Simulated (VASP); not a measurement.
Here is a VASP 6.6.1 calculation.

The input POSCAR:

```
Na2S
1.0
    0.0000000000      3.3439224000      3.3439224000
    3.3439224000      0.0000000000      3.3439224000
    3.3439224000      3.3439224000      0.0000000000
Na S
2 1
Direct
    0.2500000000      0.2500000000      0.2500000000
    0.7500000000      0.7500000000      0.7500000000
    0.0000000000      0.0000000000      0.0000000000
```

The input INCAR.step1:

```
SYSTEM = Na2S
  PREC = Accurate
  ENCUT = 520
  ISMEAR = 0
  SIGMA = 0.02
  LREAL = .FALSE.
  LASPH = .TRUE.
  NELM = 100
  NBANDS = 17
  GGA = PE
  ALGO = Normal
  EDIFF = 1E-4
  LWAVE = .TRUE.
  LCHARG = .FALSE.
```

File INCAR.step2:

```
SYSTEM = Na2S
  PREC = Accurate
  ENCUT = 520
  EDIFF = 1E-6
  ISMEAR = 0
  SIGMA = 0.02
  LREAL = .FALSE.
  LASPH = .TRUE.
  NELM = 100
  ALGO = Normal
  ISIF = 2
  LWAVE = .FALSE.
  LCHARG = .TRUE.
  METAGGA = R2SCAN
  LMIXTAU = .TRUE.
  LELF = .TRUE.
  LVHAR = .TRUE.
  NBANDS = 17
  ISTART = 1
```

The input KPOINTS:

```
regular mesh
0
G
  8 8 8
  0 0 0
```

Potentials or basis: VASP PAW PBE potentials, release 64 (Na_pv, S).

The run is started by

```sh
$ cat potpaw_PBE.64/Na_pv/POTCAR potpaw_PBE.64/S/POTCAR > POTCAR
$ cp INCAR.step1 INCAR
$ mpirun -np 1 vasp_std > vasp.out
$ cp INCAR.step2 INCAR
$ mpirun -np 1 vasp_std > vasp.out
```

Problem. Predict the band gap on the k mesh.

Solution. 2.84 eV, direct.

Problem. Predict the pressure.

Solution. -2.2 GPa.

Caveat: the PAW data sets were made with another functional, which shifts forces and pressure a little. A k mesh can miss the band edges.

Timing: the r2SCAN single point behind this (3 atoms in its input) took 1.8 min on one MPI rank of AMD EPYC 9R14 (Zen 4). The host was shared, so the time is rough.
